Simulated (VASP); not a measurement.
Runs of VASP 6.6.1 on Ag3Pt4. The cell holds a slab with vacuum, 7 atoms: a = 2.795 Å, b = 2.795 Å, c = 29.239 Å, α = 90.00°, β = 90.00°, γ = 120.00°. 

```csv
task,level,potentials or basis,U,cell,k mesh,smearing,gap on the mesh (eV),largest force (eV/Å),work function (eV)
work function,LDA,"VASP PAW LDA potentials, release 64 (Pt, Ag)",-,as given,8 × 8 × 1,fermi-dirac 0.05 eV,none,0.48,6.13
work function,PBEsol,"VASP PAW PBE potentials, release 64 (Pt, Ag)",-,as given,8 × 8 × 1,fermi-dirac 0.05 eV,none,0.29,5.87
work function,PBE,"VASP PAW PBE potentials, release 64 (Pt, Ag)",-,"the (0 0 1) slab of AgPt, cut from the database cell, not relaxed",11 × 11 × 1,gaussian 0.05 eV,none,0.09,5.81
single point,PBEsol+U,"VASP PAW PBE potentials, release 64 (Pt, Ag)","Ag d U = 5 eV, Pt d U = 5 eV",as given,8 × 8 × 1,fermi-dirac 0.05 eV,none,0.64,-
work function,BLYP,"VASP PAW PBE potentials, release 64 (Pt, Ag)",-,as given,8 × 8 × 1,fermi-dirac 0.05 eV,none,0.55,5.46
single point,PBEsol+U,"VASP PAW PBE potentials, release 64 (Pt, Ag)","Ag d U = 8 eV, Pt d U = 8 eV",as given,8 × 8 × 1,fermi-dirac 0.05 eV,none,0.93,-
single point,PBE,"VASP PAW PBE potentials, release 64 (Pt, Ag)",-,"the (0 0 1) slab of AgPt, cut from the database cell, not relaxed",11 × 11 × 1,fermi-dirac 0.05 eV,none,0.08,5.82
work function,RPBE,"VASP PAW PBE potentials, release 64 (Pt, Ag)",-,as given,8 × 8 × 1,fermi-dirac 0.05 eV,none,(b),5.56
work function,PBE,"VASP PAW PBE potentials, release 64 (Pt, Ag)",-,as given,8 × 8 × 1,fermi-dirac 0.05 eV,none,0.08,5.73
work function,PW91,"VASP PAW PBE potentials, release 64 (Pt, Ag)",-,as given,8 × 8 × 1,fermi-dirac 0.05 eV,none,0.12,5.78
single point,PBEsol+U,"VASP PAW PBE potentials, release 64 (Pt, Ag)","Ag d U = 4 eV, Pt d U = 4 eV",as given,8 × 8 × 1,fermi-dirac 0.05 eV,none,0.56,-
work function,revPBE,"VASP PAW PBE potentials, release 64 (Pt, Ag)",-,as given,8 × 8 × 1,fermi-dirac 0.05 eV,none,0.20,(a)
```

Alike in all rows: no spin polarisation; cutoff (eV) 520.

Task: Estimate the missing entries.

Result: (a) 5.59; (b) 0.25.

Caveats: the PAW data sets were made with another functional, which shifts forces and pressure a little (some runs); U without spin polarisation on a metal has little footing (some runs); the U is typed as a test and isn't derived for this compound (some runs).

A k mesh can miss the band edges, and the runs leave out spin-orbit coupling on Ag, Pt.

A gap of «none» marks a metal or a gap under the smearing width.

Not every run made on this cell is shown here.

Run times: 11 timed runs behind this needed 89 s to 4.7 min of wall time each (median 3.6 min), on one MPI rank of Intel Xeon 6975P-C (Granite Rapids) or Intel Xeon Platinum 8375C (Ice Lake). Among them: PBEsol+U single point (3 runs), 3.6 to 4.6 min each; PBE single point, 4.7 min. Launch command: `mpirun -np 1 vasp_std > vasp.out`. This isn't a like-for-like benchmark. The hosts were shared with other jobs.
